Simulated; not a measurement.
# YOF: what a change of kpoints.mp_grid.shift, scf.eigensolver.kind, basis.ecutwfc does

Computed with a plane-wave PAW code (scalar-relativistic, PAW set soft_2): PBEsol, no spin polarisation, 420 eV cutoff, k-mesh 9×9×9. These are the settings of the reference run.

Cell:

```
Y O F
1.0
     1.88709    1.08951    6.27299
    -1.88709    1.08951    6.27299
     0.00000   -2.17903    6.27299
Y O F
2 2 2
Cartesian
  0.0000 0.0000 13.9499
  0.0000 0.0000 4.8691
  0.0000 0.0000 11.6966
  0.0000 0.0000 7.1224
  0.0000 0.0000 2.4492
  0.0000 0.0000 16.3698
```

The reference run of this cell is solved again as a single point with these keys changed:

| key | reference run | changed run |
| --- | --- | --- |
| kpoints.mp_grid.shift | not typed | [0.5, 0.5, 0.5] |
| scf.eigensolver.kind | not typed | davidson |
| basis.ecutwfc | 420 | 44.1 Ry |

How does the changed run end?



```
                                    quantity  reference run  changed run
energy, changed less reference (meV an atom)              0         -3.9
                              pressure (GPa)            0.0          0.0
                        largest force (eV/Å)           0.00         0.00
                        gap on the mesh (eV)           4.96         4.96
```

The energy moves by 3.9 meV an atom (0.02 eV for the cell). It took 8 iterations from the trained starting density.

Caveats: a single point, atoms not relaxed again; semilocal functionals make gaps too small and can close them.

Cost: of two timed runs behind this (inputs of 6 atoms), the shorter took 4.8 s of wall time and the longer 17 s, on 8 threads of Arm Neoverse V2. Among them: PBEsol cell relaxation, 17 s. Launch command: `dft run input.yaml --threads 8 --pin off --max-ram 16384MiB --backend cpu --events-out ev --progress --plain --runs-dir out`. The hosts were shared with other jobs. The program was a development build.
